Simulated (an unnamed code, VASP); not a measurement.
## BP in VASP and in the unnamed code

```
B P
1.0
     3.18832    0.00000    0.00000
    -1.59416    2.76116    0.00000
     0.00000    0.00000    5.29007
B P
2 2
Direct
  0.66667 0.33333 0.51931
  0.33333 0.66667 0.01931
  0.66667 0.33333 0.87459
  0.33333 0.66667 0.37459
```

Change from the starting cell: all B atoms moved +0.100 Å, as atom 1 along Cartesian [0 0 1].

Alike in both runs: task single point; functional LDA; k mesh 12 × 12 × 6; occupations gaussian, width 0.05 eV; no spin polarisation.

```csv
,VASP,unnamed code
version,VASP 6.6.1,unnamed code
potentials or method,"VASP PAW LDA potentials, release 64 (B, P)","scalar-relativistic, plane waves, PAW"
plane-wave cutoff (eV),520,420
valence electrons in the cell,16,16
```

|  | VASP | unnamed code | unnamed code less VASP |
| --- | --- | --- | --- |
| gap on the k mesh at the Fermi level (eV) | none | none | - |
| pressure (GPa) | -4.3 | -4.2 | +0.09 |
| largest component of the traceless stress (GPa) | 6.04 | 6.11 | +0.067 |
| rms of the force components (eV/Å) | 1.207 | 1.212 | +0.0053 |

Atom by atom the forces differ by 0.005 eV/Å (rms over components). A gap of «none» marks a metal or a gap that the smearing closes.

Caveats: forces of over 1 eV/Å show positions far from the minimum, so gaps and moduli don't describe the material at rest.

How long it took:

- unnamed code: 2.5 s of wall time on 1 thread (processor not recorded), started by `dft run input.yaml --threads 1 --pin off --max-ram 1228MiB --backend cpu --events-out ev --progress --plain --runs-dir out`.

Each time is that of a single run on a shared host, so it is rough. A run may also have computed things that aren't shown. The unnamed code was a development build. These times show the scale of the cost.
